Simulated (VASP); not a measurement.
# Zn5Cu9Sn5S20 (a cell with a defect) in VASP: relaxation of the atoms with PBE

Aim: the relaxation of the atoms of Zn5Cu9Sn5S20 (a cell with a defect) with PBE.

All numbers are computed with VASP 6.6.1; they aren't measurements. Logs are shortened: lines on timing, memory, paths and dates and some standing lists are left out, and cuts for length are marked.

**1. The structure**

The cell holds a defect, 39 atoms: a = 10.236 Å, b = 10.236 Å, c = 10.236 Å, α = 106.56°, β = 106.56°, γ = 115.46°.

**2. Relaxation of the atoms, PBE**

INCAR reads:

```
SYSTEM = Zn5Cu9Sn5S20
PREC     = Normal         ! precision mode
ENCUT    = 450            ! plane-wave cutoff, eV
EDIFF    = 1E-6           ! SCF threshold, eV
ISMEAR   = 1              ! smearing method
SIGMA    = 0.1            ! smearing width, eV
LREAL    = Auto         
LASPH    = .TRUE.         ! aspherical terms in the spheres
NELM     = 80             ! most SCF steps
ALGO     = Normal         ! electronic algorithm
ISIF     = 2              ! what is computed and relaxed
LWAVE    = .FALSE.        ! write WAVECAR
LCHARG   = .FALSE.        ! write CHGCAR
GGA      = PE             ! functional
IBRION   = 2              ! ionic algorithm
NSW      = 70             ! ionic steps
EDIFFG   = -0.025         ! ionic threshold
ICORELEVEL= 1            
ISYM     = 0            
LUSENCCL = .FALSE.
```

KPOINTS reads:

```
regular mesh
0
G
  3 3 3
  0 0 0
```

POSCAR reads:

```
Zn5Cu9Sn5S20
1.0
   -2.7369820000      8.2109460000     -5.4646820000
    2.7369820000     -8.2109460000     -5.4646820000
   -8.2109460000     -2.7369820000      5.4646820000
Zn Cu Sn S
5 9 5 20
Direct
    0.7500000000      0.2500000000      0.5000000000
    0.1500000000      0.4500000000      0.1000000000
    0.9500000000      0.8500000000      0.3000000000
    0.3500000000      0.0500000000      0.9000000000
    0.5500000000      0.6500000000      0.7000000000
    0.6000000000      0.8000000000      0.4000000000
    0.4000000000      0.2000000000      0.6000000000
    0.8000000000      0.4000000000      0.2000000000
    0.0000000000      0.0000000000      0.0000000000
    0.0500000000      0.1500000000      0.7000000000
    0.4500000000      0.3500000000      0.3000000000
    0.2500000000      0.7500000000      0.5000000000
    0.6500000000      0.9500000000      0.1000000000
    0.8500000000      0.5500000000      0.9000000000
    0.7000000000      0.1000000000      0.8000000000
    0.1000000000      0.3000000000      0.4000000000
    0.9000000000      0.7000000000      0.6000000000
    0.3000000000      0.9000000000      0.2000000000
    0.5000000000      0.5000000000      0.0000000000
    0.4128664000      0.0207992000      0.6922406000
    0.8128664000      0.2207992000      0.2922406000
    0.6128664000      0.6207992000      0.4922406000
    0.0128664000      0.8207992000      0.0922406000
    0.2128664000      0.4207992000      0.8922406000
    0.2793742000      0.5871336000      0.6079328000
    0.6793742000      0.7871336000      0.2079328000
    0.4793742000      0.1871336000      0.4079328000
    0.8793742000      0.3871336000      0.0079328000
    0.0793742000      0.9871336000      0.8079328000
    0.1285586000      0.1206258000      0.5077594000
    0.5285586000      0.3206258000      0.1077594000
    0.3285586000      0.7206258000      0.3077594000
    0.7285586000      0.9206258000      0.9077594000
    0.9285586000      0.5206258000      0.7077594000
    0.7792008000      0.0714414000      0.5920672000
    0.1792008000      0.2714414000      0.1920672000
    0.9792008000      0.6714414000      0.3920672000
    0.3792008000      0.8714414000      0.9920672000
    0.5792008000      0.4714414000      0.7920672000
```

Potentials or basis: VASP PAW PBE potentials, release 64 (Zn, Cu, Sn_d, S).

Command:

```console
> cat potpaw_PBE.64/Zn/POTCAR potpaw_PBE.64/Cu/POTCAR potpaw_PBE.64/Sn_d/POTCAR potpaw_PBE.64/S/POTCAR > POTCAR
> mpirun -np 1 vasp_std > vasp.out
```

OUTCAR:

```text
SYSTEM = Zn5Cu9Sn5S20
   PREC = Normal
   ENCUT = 450
   EDIFF = 1E-6
   ISMEAR = 1
   LREAL = Auto
   LASPH = .TRUE.
   NELM = 80
   ISIF = 2
   GGA = PE
   IBRION = 2
   NSW = 70
   EDIFFG = -0.025
   ISYM = 0

 ion  position               nearest neighbor table
   1  0.750  0.250  0.500-  27 2.37  21 2.37  34 2.37  35 2.37
   2  0.150  0.450  0.100-  28 2.37  36 2.37  32 2.37  24 2.37
   3  0.950  0.850  0.300-  30 2.37  23 2.37  37 2.37  26 2.37
   4  0.350  0.050  0.900-  38 2.37  20 2.37  31 2.37  29 2.37
   5  0.550  0.650  0.700-  39 2.37  25 2.37  22 2.37  33 2.37
   6  0.600  0.800  0.400-  26 2.32  22 2.32  35 2.32  32 2.32
[... 19 lines left out ...]
  26  0.679  0.787  0.208-  13 2.32   6 2.32   3 2.37  19 2.47
  27  0.479  0.187  0.408-  11 2.32   7 2.32   1 2.37  18 2.47
  28  0.879  0.387  0.008-  14 2.32   8 2.32   2 2.37  15 2.47
  29  0.079  0.987  0.808-  10 2.32   9 2.32   4 2.37  17 2.47
  30  0.129  0.121  0.508-  10 2.32   7 2.32   3 2.37  16 2.47
  31  0.529  0.321  0.108-  11 2.32   8 2.32   4 2.37  19 2.47
  32  0.329  0.721  0.308-  12 2.32   6 2.32   2 2.37  18 2.47
  33  0.729  0.921  0.908-  13 2.32   9 2.32   5 2.37  15 2.47
  34  0.929  0.521  0.708-  14 2.32   1 2.37  17 2.47
  35  0.779  0.071  0.592-  10 2.32   6 2.32   1 2.37  15 2.47
  36  0.179  0.271  0.192-  11 2.32   9 2.32   2 2.37  16 2.47
  37  0.979  0.671  0.392-  12 2.32   8 2.32   3 2.37  17 2.47
  38  0.379  0.871  0.992-  13 2.32   4 2.37  18 2.47
  39  0.579  0.471  0.792-  14 2.32   7 2.32   5 2.37  19 2.47

IMPORTANT INFORMATION: All symmetrisations will be switched off!
NOSYMM: (Re-)initialisation of all symmetry stuff for point group C_1.

----------------------------------------------------------------------------------------

                                     Primitive cell

  volume of cell :     818.7264

  direct lattice vectors                    reciprocal lattice vectors
    -2.736982000  8.210946000 -5.464682000    -0.073073188  0.036536594 -0.091496632
     2.736982000 -8.210946000 -5.464682000    -0.036536594 -0.073073188 -0.091496632
    -8.210946000 -2.736982000  5.464682000    -0.109609782 -0.036536594  0.000000000

  length of vectors
    10.235890486 10.235890486 10.235890486     0.122663145  0.122663145  0.115538855

  position of ions in fractional coordinates (direct lattice)
     0.750000000  0.250000000  0.500000000
     0.150000000  0.450000000  0.100000000
     0.950000000  0.850000000  0.300000000
     0.350000000  0.050000000  0.900000000
     0.550000000  0.650000000  0.700000000
     0.600000000  0.800000000  0.400000000
[... 31 lines left out ...]
     0.379200800  0.871441400  0.992067200
     0.579200800  0.471441400  0.792067200

  ion indices of the primitive-cell ions
   primitive index   ion index
                 1           1
                 2           2
                 3           3
                 4           4
                 5           5
                 6           6
[... 31 lines left out ...]
                38          38
                39          39

----------------------------------------------------------------------------------------

 KPOINTS: regular mesh

Automatic generation of k-mesh.
 Grid dimensions read from file:
 generate k-points for:    3    3    3

 Generating k-lattice:

  Cartesian coordinates                     Fractional coordinates (reciprocal lattice)
    -0.024357729  0.012178865 -0.030498877     0.333333333 -0.000000000  0.000000000
    -0.012178865 -0.024357729 -0.030498877    -0.000000000  0.333333333  0.000000000
    -0.036536594 -0.012178865  0.000000000     0.000000000  0.000000000  0.333333333

  Length of vectors
     0.040887715  0.040887715  0.038512952

  Shift w.r.t. Gamma in fractional coordinates (k-lattice)
     0.000000000  0.000000000  0.000000000

 Subroutine IBZKPT returns following result:
 ===========================================

 Found     14 irreducible k-points:

 Following reciprocal coordinates:
            Coordinates               Weight
  0.000000  0.000000  0.000000      1.000000
  0.333333  0.000000  0.000000      2.000000
  0.333333  0.000000 -0.333333      2.000000
  0.000000  0.333333 -0.333333      2.000000
  0.000000  0.333333  0.000000      2.000000
  0.333333  0.333333  0.000000      2.000000
 -0.333333  0.000000 -0.333333      2.000000
  0.333333  0.333333  0.333333      2.000000
  0.000000 -0.333333 -0.333333      2.000000
 -0.333333  0.333333  0.000000      2.000000
  0.000000  0.000000  0.333333      2.000000
 -0.333333  0.333333  0.333333      2.000000
  0.333333 -0.333333  0.333333      2.000000
 -0.333333 -0.333333  0.333333      2.000000
   k-points           NKPTS =     14   k-points in BZ     NKDIM =     14   number of bands    NBANDS=    209
   number of dos      NEDOS =    301   number of ions     NIONS =     39
   total plane-waves  NPLWV = 157464
   dimension x,y,z NGX =    54 NGY =   54 NGZ =   54
   dimension x,y,z NGXF=   108 NGYF=  108 NGZF=  108
   ions per type =               5   9   5  20
   NGX,Y,Z   is equivalent  to a cutoff of   8.77,  8.77,  8.77 a.u.
   NGXF,Y,Z  is equivalent  to a cutoff of  17.54, 17.54, 17.54 a.u.
 SYSTEM =  Zn5Cu9Sn5S20
   PREC   = normal    normal or accurate (medium, high low for compatibility)
   ISTART =      0    job   : 0-new  1-cont  2-samecut
   ICHARG =      2    charge: 1-file 2-atom 10-const
   ISPIN  =      1    spin polarized calculation?
   LNONCOLLINEAR =      F non collinear calculations
   LSORBIT =      F    spin-orbit coupling
   LASPH  =      T    aspherical Exc in radial PAW
   ENCUT  =  450.0 eV  33.07 Ry    5.75 a.u.  17.70 17.70 17.70*2*pi/ulx,y,z
   NELM   =     80;   NELMIN=  2; NELMDL= -5     # of ELM steps
   EDIFF  = 0.1E-05   stopping-criterion for ELM
   LREAL  =      T    real-space projection
   EDIFFG = -.3E-01   stopping-criterion for IOM
   NSW    =     70    number of steps for IOM
   IBRION =      2    ionic relax: 0-MD 1-quasi-New 2-CG
   NFREE  =      1    steps in history (QN), initial steepest desc. (CG)
   ISIF   =      2    stress and relaxation
   ISYM   =      0    0-nonsym 1-usesym 2-fastsym
   POTIM  = 0.5000    time-step for ionic-motion
   TEBEG  =    0.0;   TEEND  =   0.0 temperature during run
   PSTRESS=    0.0 pullay stress
   NELECT =     349.0000    total number of electrons
   NUPDOWN=      -1.0000    fix difference up-down
   EMIN   =  10.00;   EMAX   =-10.00  energy-range for DOS
   EFERMI =   0.00;   METHOD = LEGACY
   ISMEAR =     1;   SIGMA  =   0.10  broadening in eV -4-tet -1-fermi 0-gaus
   EFERMI_NEDOS =   21; number of points for ismear=-14 and -15
   IALGO  =     38    algorithm
   IMIX   =      4    mixing-type and parameters
     AMIX     =   0.40;   BMIX     =  1.00
     AMIX_MAG =   1.60;   BMIX_MAG =  1.00
  volume/ion in A,a.u.               =      20.99       141.67
  Fermi-wavevector in a.u.,A,eV,Ry     =   1.232075  2.328284 20.653755  1.518008
  Thomas-Fermi vector in A             =   2.366859
   LORBIT       =      0    0 simple, 1 ext, 2 COOP (PROOUT), +10 PAW based schemes
   GGA     = PE    functional components
   LHFCALC =     F    Hartree Fock is set to
   AEXX    =    0.0000 exact exchange contribution
   IVDW    =     0    specifies the selected vdW correction
   LEPSILON=     F    determine dielectric tensor
   LRPA    =     F    only Hartree local field effects (RPA)
 conjugate gradient relaxation of ions
 non-spin polarized calculation
 Methfessel and Paxton  Order N= 1 SIGMA  =   0.10
  energy-cutoff  :      450.00
  volume of cell :      818.73
 maximum number of plane-waves:     17771
   NGX = 35   NGY = 35   NGZ = 35

--------------------------------------- Ionic step        1  -------------------------------------------

 number of electron     348.9999920 magnetization

 Free energy of the ion-electron system (eV)
  ---------------------------------------------------
  ext. energy  EPLUGINS =         0.00000000
  ---------------------------------------------------
  free energy    TOTEN  =      -158.41301275 eV

  energy without entropy =     -158.42375761  energy(sigma->0) =     -158.41659437

------------------------ aborting loop because EDIFF is reached ----------------------------------------

  FORCE on cell =-STRESS in cart. coord.  units (eV):
  Direction    XX          YY          ZZ          XY          YZ          ZX
  --------------------------------------------------------------------------------------
  -------------------------------------------------------------------------------------
  Total       -2.6032623     -2.5996556     -3.0053022     -0.0024434     -0.0008572     -0.0059779
  in kB       -5.0943612     -5.0873032     -5.8811189     -0.0047816     -0.0016774     -0.0116983
  external PRESSURE =      -5.3542611 kB  Pullay stress =       0.0000000 kB
[... 200 lines left out ...]
  FREE ENERGIE OF THE ION-ELECTRON SYSTEM (eV)
  ---------------------------------------------------
  free  energy   TOTEN  =      -158.5008673973 eV

  energy  without entropy=     -158.5106410633  energy(sigma->0) =     -158.50412529

[... ionic steps 4 to 9 ...]

--------------------------------------- Ionic step       10  -------------------------------------------

 number of electron     348.9999992 magnetization

------------------------ aborting loop because EDIFF is reached ----------------------------------------
[... 141 lines left out ...]
--------------------------------------- Ionic step       12  -------------------------------------------

 number of electron     349.0000000 magnetization

 Free energy of the ion-electron system (eV)
  ---------------------------------------------------
  ext. energy  EPLUGINS =         0.00000000
  ---------------------------------------------------
  free energy    TOTEN  =      -158.52577617 eV

  energy without entropy =     -158.53586952  energy(sigma->0) =     -158.52914062

 the core state eigenenergies are
   1-  1s  -9516.7774  2s  -1150.2930  2p   -995.9455  3s   -121.4392  3p    -75.6083

   2-  1s  -9516.7782  2s  -1150.2931  2p   -995.9456  3s   -121.4398  3p    -75.6089

   3-  1s  -9516.8547  2s  -1150.3682  2p   -996.0208  3s   -121.5174  3p    -75.6868
[... 51 lines left out ...]
  38-  1s  -2395.1297  2s   -201.1640  2p   -145.9401
  39-  1s  -2395.5974  2s   -201.6049  2p   -146.3830

 E-fermi :   4.1464     XC(G=0):  -9.5659

 val. band max:        4.1405063034   @ k =   0.0000   0.0000   0.3333
 cond. band min:       4.2290296540   @ k =   0.3333   0.0000  -0.3333
 fundamental gap:      0.0885233506
 Fermi energy:         4.1464418238

 k-point     1 :       0.0000    0.0000    0.0000
  band No.  band energies     occupation
      1     -17.8548      2.00000
      2     -17.8516      2.00000
      3     -17.8511      2.00000
      4     -17.7840      2.00000
      5     -17.7804      2.00000
      6     -17.7757      2.00000
[... 2635 lines left out ...]
    185       7.3784      0.00000
    186       7.3824      0.00000
 [bands above 186 left out]

------------------------ aborting loop because EDIFF is reached ----------------------------------------

  FORCE on cell =-STRESS in cart. coord.  units (eV):
  Direction    XX          YY          ZZ          XY          YZ          ZX
  --------------------------------------------------------------------------------------
  -------------------------------------------------------------------------------------
  Total       -2.7443236     -2.7452868     -3.0810605     -0.0190419     -0.0533312     -0.0647792
  in kB       -5.3704061     -5.3722911     -6.0293713     -0.0372634     -0.1043645     -0.1267674
  external PRESSURE =      -5.5906895 kB  Pullay stress =       0.0000000 kB
[... 54 lines left out ...]
  FREE ENERGIE OF THE ION-ELECTRON SYSTEM (eV)
  ---------------------------------------------------
  free  energy   TOTEN  =      -158.5257761742 eV

  energy  without entropy=     -158.5358695204  energy(sigma->0) =     -158.52914062

 reached required accuracy - stopping structural energy minimisation
```

Run time: 2.1 h. Hardware: 1 × NVIDIA H100 80GB with 1 thread of AMD EPYC 7R13 (Zen 3), shared host; peak memory 2.2 GiB.

What came out:

```
Free energy                  : -158.5258 eV
Energy gained by relaxing    : 2.9 meV/atom
Ionic steps                  : 12
Pressure after relaxing      : -0.6 GPa
Largest force after relaxing : 0.023 eV/Å
Band gap on the k mesh       : none (metal or under the smearing width)
```

Forces in eV/Å, atoms in the order of the input:
```
Zn  -0.005 -0.001  0.001
Zn  -0.003 -0.003  0.003
Zn  -0.001  0.003  0.000
Zn   0.005  0.003 -0.001
Zn  -0.001  0.000 -0.003
Cu   0.002 -0.001 -0.006
Cu  -0.001  0.000  0.003
Cu   0.000  0.002 -0.002
Cu   0.004  0.001  0.007
Cu  -0.002 -0.009  0.001
Cu   0.002  0.000  0.002
Cu  -0.007  0.003 -0.001
Cu   0.006  0.003 -0.002
Cu  -0.003  0.005  0.004
Sn  -0.002 -0.001  0.001
Sn  -0.011 -0.020 -0.004
Sn   0.004  0.001 -0.006
Sn  -0.013 -0.007  0.007
Sn   0.003  0.003 -0.004
S    0.001 -0.002  0.002
S   -0.002 -0.002  0.005
S    0.000 -0.004 -0.005
S    0.003  0.008  0.001
S    0.008  0.008 -0.002
S    0.009  0.007  0.009
S    0.003  0.000 -0.003
S    0.002  0.006  0.006
S    0.002  0.000 -0.002
S   -0.003  0.002 -0.003
S   -0.005  0.000  0.006
S    0.003  0.003 -0.004
S    0.003  0.003  0.000
S   -0.001 -0.001 -0.001
S   -0.002 -0.012 -0.001
S    0.001 -0.001 -0.001
S    0.006  0.007  0.001
S   -0.005 -0.002 -0.002
S    0.000  0.001 -0.008
S    0.001 -0.003 -0.001
```

Step by step:
```
step  energy change (eV)  largest force (eV/Å)  pressure (GPa)
   1              0.0000                0.6388           -0.54
   2             -0.0837                0.1845           -0.50
   3             -0.0879                0.1505           -0.48
   4             -0.0997                0.1004           -0.47
   5             -0.1059                0.0877           -0.47
   6             -0.1060                0.0901           -0.46
   7             -0.1094                0.0745           -0.49
   8             -0.1111                0.0588           -0.52
   9             -0.1123                0.0322           -0.54
  10             -0.1124                0.0551           -0.55
  11             -0.1125                0.0426           -0.56
  12             -0.1128                0.0231           -0.56
```

Final structure:
```cif
data_structure
_symmetry_space_group_name_H-M 'P 1'
_symmetry_Int_Tables_number 1
_cell_length_a 10.2359
_cell_length_b 10.2359
_cell_length_c 10.2359
_cell_angle_alpha 106.560
_cell_angle_beta 106.560
_cell_angle_gamma 115.465
_cell_volume 818.73
loop_
_atom_site_label
_atom_site_type_symbol
_atom_site_fract_x
_atom_site_fract_y
_atom_site_fract_z
_atom_site_occupancy
Zn1 Zn 0.75185 0.25543 0.50254 1
Zn2 Zn 0.15285 0.44919 0.09748 1
Zn3 Zn 0.95021 0.85020 0.30009 1
Zn4 Zn 0.35054 0.04799 0.90346 1
Zn5 Zn 0.54441 0.64717 0.69642 1
Cu1 Cu 0.59948 0.80050 0.39927 1
Cu2 Cu 0.40013 0.20071 0.60100 1
Cu3 Cu 0.80104 0.40001 0.20080 1
Cu4 Cu 0.99966 0.99882 0.99899 1
Cu5 Cu 0.05229 0.15280 0.70316 1
Cu6 Cu 0.45000 0.35010 0.30013 1
Cu7 Cu 0.25090 0.74768 0.50053 1
Cu8 Cu 0.64694 0.95017 0.09921 1
Cu9 Cu 0.84975 0.54907 0.89665 1
Sn1 Sn 0.70013 0.10041 0.80020 1
Sn2 Sn 0.10481 0.30636 0.40445 1
Sn3 Sn 0.89912 0.69481 0.60140 1
Sn4 Sn 0.30253 0.90063 0.19544 1
Sn5 Sn 0.49334 0.49764 0.99832 1
S1 S 0.41252 0.02077 0.69254 1
S2 S 0.81475 0.22090 0.29303 1
S3 S 0.61336 0.62160 0.49144 1
S4 S 0.01379 0.82032 0.09228 1
S5 S 0.21243 0.42188 0.89186 1
S6 S 0.27920 0.58762 0.60948 1
S7 S 0.67888 0.78663 0.20683 1
S8 S 0.47817 0.18644 0.40792 1
S9 S 0.88024 0.38790 0.00875 1
S10 S 0.07776 0.98486 0.80588 1
S11 S 0.12860 0.12145 0.50830 1
S12 S 0.52977 0.32182 0.10831 1
S13 S 0.32804 0.72205 0.30702 1
S14 S 0.72808 0.92008 0.90739 1
S15 S 0.93003 0.52070 0.70817 1
S16 S 0.77931 0.07195 0.59182 1
S17 S 0.17836 0.27004 0.19236 1
S18 S 0.97972 0.67181 0.39302 1
S19 S 0.37789 0.86941 0.99015 1
S20 S 0.57911 0.47208 0.79390 1
```

Core levels (eV, on the scale of the bands):
| atom | levels |
| --- | --- |
| 1 Zn | 1s -9516.8, 2s -1150.3, 2p -995.9, 3s -121.4, 3p -75.6 |
| 2 Zn | 1s -9516.8, 2s -1150.3, 2p -995.9, 3s -121.4, 3p -75.6 |
| 3 Zn | 1s -9516.9, 2s -1150.4, 2p -996.0, 3s -121.5, 3p -75.7 |
| 4 Zn | 1s -9516.8, 2s -1150.3, 2p -995.9, 3s -121.4, 3p -75.6 |
| 5 Zn | 1s -9516.8, 2s -1150.3, 2p -995.9, 3s -121.4, 3p -75.6 |
| 6 Cu | 1s -8843.3, 2s -1055.6, 2p -910.0, 3s -107.4, 3p -64.8 |

Caveat: the run has no spin polarisation.
